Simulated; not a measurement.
NbRu under changes of volume

One of the cells (16.139 Å³/atom); the others are scaled copies at fixed shape and fractional positions:

```
Ru Nb
1.0
     3.18400    0.00000    0.00000
     0.00000    3.18400    0.00000
     0.00000    0.00000    3.18400
Ru Nb
1 1
Direct
  0.50000 0.50000 0.50000
  0.00000 0.00000 0.00000
```

- Program: an electronic-structure code
- Functional: PBE0
- Potentials or basis: built-in PAW
- Cutoff: 420 eV (not typed: the program's choice for these potentials)
- k mesh: 6 × 6 × 6
- Occupations: fermi-dirac, width 0.05 eV
- Spin: no spin polarisation

```csv
volume (Å³/atom),energy over the lowest point (meV/atom),pressure (GPa)
15.171,6.61,6.3
15.494,0.00,0.4
15.817,4.73,-4.9
16.139,29.68,-9.2
16.462,52.36,-13.5
16.785,83.32,-17.3
17.108,?,?
```

What does the run at 17.108 Å³/atom give?

Energy over the lowest point 121.69 meV/atom; pressure -20.7 GPa.

The energies don't lie on one smooth curve, so no fit is given. The run at 15.817 Å³/atom lies farthest off, from a change of basis, grid or state.

Energies are extrapolated to zero smearing.

Caveats: the PAW data sets come from PBE, with cores solved anew for the run's functional, which leaves a small shift of forces and pressure; the thresholds are loose for stress.

Timing: 7 timed runs behind this (PBE0 single point; inputs of 2 atoms) took 21 to 64 s of wall time each (median 25 s), on one NVIDIA H100 GPU, with 2 threads of AMD EPYC 7R13 (Zen 3). The hosts were shared with other jobs. The program was a development build.
